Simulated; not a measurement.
WN2: equation of state with PBE

WN2:

```
CELL_PARAMETERS angstrom
2.91641 0.00000 0.00000
-1.45821 2.52569 0.00000
0.00000 0.00000 3.90111
ATOMIC_POSITIONS crystal
W 0.66667 0.33333 0.50000
N 0.00000 0.00000 0.18175
N 0.00000 0.00000 0.81825
```

The cell comes from a database or a generator and needn't be the stable form of this composition.

| Property | Result |
| --- | --- |
| Program | unnamed code |
| Task | equation of state |
| Functional | PBE |
| Potentials or basis | all-electron LAPW, scalar-relativistic |
| Basis error allowed | 0.001 eV/atom |
| k mesh | 10 × 10 × 7 |
| Occupations | fermi-dirac, width 0.05 eV |
| Spin | no spin polarisation |

| Item | Value |
| --- | --- |
| Equilibrium volume | 9.67 Å³/atom |
| Bulk modulus at fixed shape and positions | 362 GPa |
| Pressure derivative of the bulk modulus | 4.4 |

Energy against volume, from the lowest point:
| volume (Å³/atom) | energy (meV/atom) |
| --- | --- |
| 9.004 | 57.41 |
| 9.195 | 27.49 |
| 9.387 | 8.73 |
| 9.578 | 0.00 |
| 9.770 | 0.29 |
| 9.962 | 8.68 |
| 10.153 | 24.35 |

All runs of the series together: 3.1 min on 2 threads of Intel(R) Xeon(R) Platinum 8375C CPU @ 2.90GHz (Ice Lake) (shared host).

Caveat: the cell was scaled at fixed shape and fractional positions, which overstates the stiffness of a crystal with free parameters, most of all of layers and chains. The run has no spin-orbit coupling, so splittings on W are missing.
